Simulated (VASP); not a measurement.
The system is GaAs.

```
As Ga
1.0
     3.99359    0.00000    0.00000
    -1.99680    3.45855    0.00000
     0.00000    0.00000    6.58611
As Ga
2 2
Direct
  0.66667 0.33333 0.87402
  0.33333 0.66667 0.37402
  0.66667 0.33333 0.49998
  0.33333 0.66667 0.99998
```

Measurements of this composition are mostly on another form, of space group No. 216.

* Program: VASP 6.6.1
* Task: relaxation of cell and atoms
* Functional: revPBE
* Dispersion: D3
* Potentials or basis: VASP PAW PBE potentials, release 64 (As, Ga_d)
* Cutoff: 600 eV
* k mesh: 8 × 8 × 4
* Occupations: fermi-dirac, width 0.05 eV
* Spin: no spin polarisation

At the start: pressure 1.6 GPa; volume 22.74 Å³/atom.

Q: How do energy, volume and symmetry change on relaxing?

A: Over 3 steps the energy falls by 2.5 meV/atom and the volume is 23.26 Å³/atom (+2.3 %); space group P6_3mc (No. 186, to 0.05 Å).

Step by step:
| step | energy change (eV) | largest force (eV/Å) | pressure (GPa) | volume (Å³) |
| --- | --- | --- | --- | --- |
| 1 | 0.0000 | 0.0471 | 1.58 | 90.97 |
| 2 | -0.0081 | 0.0022 | -0.64 | 93.95 |
| 3 | -0.0100 | 0.0128 | -0.01 | 93.02 |

Final structure:
```yaml
crystal:
  lattice:
    - [4.02246, 0.00000, 0.00000]
    - [-2.01123, 3.48355, 0.00000]
    - [0.00000, 0.00000, 6.63841]
  atoms:
    - { symbol: As, position: [0.66667, 0.33333, 0.87378] }
    - { symbol: As, position: [0.33333, 0.66667, 0.37378] }
    - { symbol: Ga, position: [0.66667, 0.33333, 0.50022] }
    - { symbol: Ga, position: [0.33333, 0.66667, 0.00022] }
```

Caveat: the PAW data sets were made with another functional, which shifts forces and pressure a little.

Time and hardware: the revPBE+D3 cell relaxation behind this (4 atoms in its input) took 3.6 min of wall time on one MPI rank of Intel Xeon Platinum 8488C (Sapphire Rapids). Launch command: `mpirun -np 1 vasp_std > vasp.out`. The host was shared, so the time is rough.
